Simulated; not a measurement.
CoWO4: which magnetic order is lowest?

```
Co W O
1.0
     4.66980    0.00000    0.00000
     0.00000    5.68730    0.00000
     0.00000    0.00000    4.95150
Co W O
2 2 8
Direct
  0.50000 0.67120 0.25000
  0.50000 0.32880 0.75000
  0.00000 0.17730 0.25000
  0.00000 0.82270 0.75000
  0.25400 0.37570 0.39390
  0.74600 0.37570 0.10610
  0.74600 0.62430 0.60610
  0.25400 0.62430 0.89390
  0.21760 0.10800 0.93210
  0.78240 0.10800 0.56790
  0.78240 0.89200 0.06790
  0.21760 0.89200 0.43210
```

Method: PBE with U_eff = 3.3 eV on Co d (all-electron-ortho-atomic projectors), PAW datasets, plane waves to 420 eV, 5×4×5 Γ-centred mesh, fermi-dirac occupations of width 0.050 eV. The atoms are fixed and numbered as listed; spin is collinear, without spin-orbit coupling.

Different starts of the self-consistent cycle ended in different solutions. Their moments in μB:

```csv
state,Co1,Co2,other atoms together,size of the net moment a cell
A,2.55,2.55,0.39,6.00
B,2.54,-2.54,0.00,0.00
C,0.00,0.00,0.00,0.00
```

Site moments are taken in small spheres that don't touch (radius about 0.4 of the atom's shortest bond), so those of the magnetic atoms read low, and they needn't add up to the net moment. State C was run without spin polarisation.

Problem. What is the order in energy at zero smearing?

Solution. State B (antiparallel, compensated) is lowest; A (parallel moments) lies 0.9 meV above it, C (without moments) lies 317 meV above it, all counted an atom of the cell.

Problem. What do states A and B say about the exchange?

Solution. Between A and B the moments keep their size (2.55 against 2.54 μB in the mean), so the difference mostly measures the exchange between the flipped sites: the antiparallel order gains 6 meV for each Co atom. The nearest flipped pair stands 3.15 Å apart. Flipped pairs are linked through O; the widest Co–O–Co angle among the nearer links is 95°, at 3.15 Å between the metal atoms. Links near a right angle give weak superexchange that is often ferromagnetic, yet here the antiparallel order wins.

Problem. What does magnetism gain here?

Solution. 317 meV an atom of the cell, or 1902 meV for each Co atom, against state C, which has none. A run without spin would miss this and give wrong energies and forces. That state isn't the paramagnet, which keeps its moments, so this is no ordering energy, and a U raises it further by its penalty on part-filled orbitals.

The cell is that of a Crystallography Open Database entry, unchanged.

Caveats: only orders that fit this cell and collinear spins were tried, so the true order may need a larger cell or canted moments; atoms and cell are not relaxed, and each state would relax in its own way; the U is a value in common use, not computed for this crystal; the k mesh is coarse, so differences of a few meV are uncertain where a state is a metal; at this level the entry's cell stands at +8 GPa (positive in compression); one start a pattern, so a lower state of the same pattern may exist; the atoms stand off equilibrium, with forces up to 0.8 eV/Å.
